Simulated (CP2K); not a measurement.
The system is SiO2.

```
Si O
1.0
     5.28392    0.00000    0.00000
    -0.69844    5.23756    0.00000
    -0.69844   -0.79776    5.17645
Si O
3 6
Direct
  0.28433 0.50000 0.71567
  0.50000 0.71567 0.28433
  0.71567 0.28433 0.50000
  0.33352 0.66648 0.00000
  0.66648 0.00000 0.33352
  0.00000 0.33352 0.66648
  0.69051 0.50000 0.30949
  0.50000 0.30949 0.69051
  0.30949 0.69051 0.50000
```

The cell comes from a database or a generator and needn't be the stable form of this composition.

Program: CP2K 2026.2. Alike in all runs: no spin polarisation; cell as given; k mesh 5 × 5 × 5; smearing fermi-dirac 0.05 eV.

**Question.** Order these runs on this cell by their pressure, lowest first.
A. level PBE; potentials or basis POTENTIAL_UZH Si GTH-PBE-q4, O GTH-PBE-q6; TZVP-MOLOPT-PBE-GTH basis; EPS_DEFAULT 1.0E-10; CUTOFF of the grids 600 Ry
B. level LDA; potentials or basis GTH_POTENTIALS Si GTH-PADE-q4, O GTH-PADE-q6; TZVP-MOLOPT-PBE-GTH basis; EPS_DEFAULT 1.0E-9; CUTOFF of the grids 600 Ry; points a segment of the path (NPOINTS) 6; bands added on the path 4
C. level r2SCAN; potentials or basis POTENTIAL_UZH Si GTH-SCAN-q4, O GTH-SCAN-q6; TZVP-MOLOPT-SCAN-GTH basis; EPS_DEFAULT 1.0E-10; CUTOFF of the grids 850 Ry; points a segment of the path (NPOINTS) 8; bands added on the path 2

**Answer.** B (-2.1 GPa), C (-0.6 GPa), A (3.6 GPa).

Caveats: the basis of atomic orbitals isn't converged, which shifts pressures, moduli and gaps.

Wall time of the runs with 9 atoms in the input: LDA band structure, 37 s; PBE single point, 67 s; r2SCAN band structure, 97 s. They ran on 3 MPI ranks of Intel Xeon Platinum 8488C (Sapphire Rapids). Launch command of the longest: `OMP_NUM_THREADS=1 mpirun -n 3 cp2k.psmp -i sio2_bands.inp -o sio2_bands.out`. Each time covers all that its run computed. The hosts were shared with other jobs, which can slow a run.
